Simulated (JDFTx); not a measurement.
NbRu, 2 atoms in the cell. The structure is cubic, space group Pm-3m (No. 221). The conventional cell has a = 3.184 Å, b = 3.184 Å, c = 3.184 Å, α = 90.00°, β = 90.00°, γ = 90.00°. Around Ru (site symmetry m-3m) lie 8 Nb at 2.76 Å. Around Nb (site symmetry m-3m) lie 8 Ru at 2.76 Å. 

| Quantity | Value |
| --- | --- |
| Program | JDFTx 1.7.0 (patched build) |
| Task | single point |
| Functional | PBEsol |
| Potentials or basis | PseudoDojo-SR-PBEsol-0.4.1-standard with smoothed tails |
| Cutoff | 1143 eV |
| Density cutoff | 9143 eV |
| k mesh | 8 × 8 × 8 |
| Occupations | fermi-dirac, width 0.05 eV |
| Spin | no spin polarisation |
| Local potential set to -Z/r beyond | 6 bohr |
| Density cutoff over wavefunction cutoff | 8 |
| Max SCF steps | 100 |
| SCF threshold on the energy | 1e-09 Ha |
| Solver of the electrons | scf |
| Further solve for the empty bands | yes |

Potentials or basis: PseudoDojo-SR-PBEsol-0.4.1-standard with smoothed tails.

The run is started by

```bash
$ jdftx -c 1 -i NbRu.in -o NbRu.out
```

Hardware: 1 thread of Intel(R) Xeon(R) 6975P-C (Granite Rapids) (shared host).

**Question.** How long does it take, and how much memory?

**Answer.** It took 50 s on 1 thread of Intel(R) Xeon(R) 6975P-C (Granite Rapids), with other jobs on the host, peak memory 0.14 GiB. Counts: scf iterations 12, bands 21, k points 35, plane waves 2830.
